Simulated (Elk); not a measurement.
# Moving the volume of the cell in Cu

```cif
data_structure
_symmetry_space_group_name_H-M 'P6_3/mmc'
_symmetry_Int_Tables_number 194
_cell_length_a 2.5341
_cell_length_b 2.5341
_cell_length_c 4.1126
_cell_angle_alpha 90.000
_cell_angle_beta 90.000
_cell_angle_gamma 120.000
_cell_volume 22.87
loop_
_atom_site_label
_atom_site_type_symbol
_atom_site_symmetry_multiplicity
_atom_site_Wyckoff_symbol
_atom_site_fract_x
_atom_site_fract_y
_atom_site_fract_z
_atom_site_occupancy
Cu1 Cu 2 c 0.66667 0.33333 0.75000 1
```

This isn't the form of Cu at room conditions, which is fcc.

Kept alike: task band structure; functional PBEsol; k mesh 12 × 12 × 7; occupations fermi-dirac, width 0.05 eV; no spin polarisation. Program: Elk, all-electron APW+lo. The mesh is that of the run's cell of 2 atoms. No spin-orbit coupling.

| volume of cell, f (times the cell shown) | free energy over the lowest row (meV/atom) |
| --- | --- |
| 0.85 | 156.75 |
| 0.9 | 56.57 |
| 0.95 | 8.68 |
| 1 | 0.00 |
| 1.05 | 20.30 |
| 1.1 | 61.03 |

The cell shown is the unstrained one; x, y and z are its Cartesian axes; atoms keep their fractions. For a metal such a mesh leaves the last digits unconverged.

**Question.** What does the volume of the cell change here?

**Answer.** The free energy is lowest at 1, and 156.75 meV an atom higher at 0.85.

Timing: 6 timed runs behind this (PBEsol band structure; inputs of 2 atoms) needed 34 to 43 s of wall time each (median 42 s), on 2 threads of Arm Neoverse V2. Launch command: `OMP_NUM_THREADS=2 elk`. The hosts were shared with other jobs.
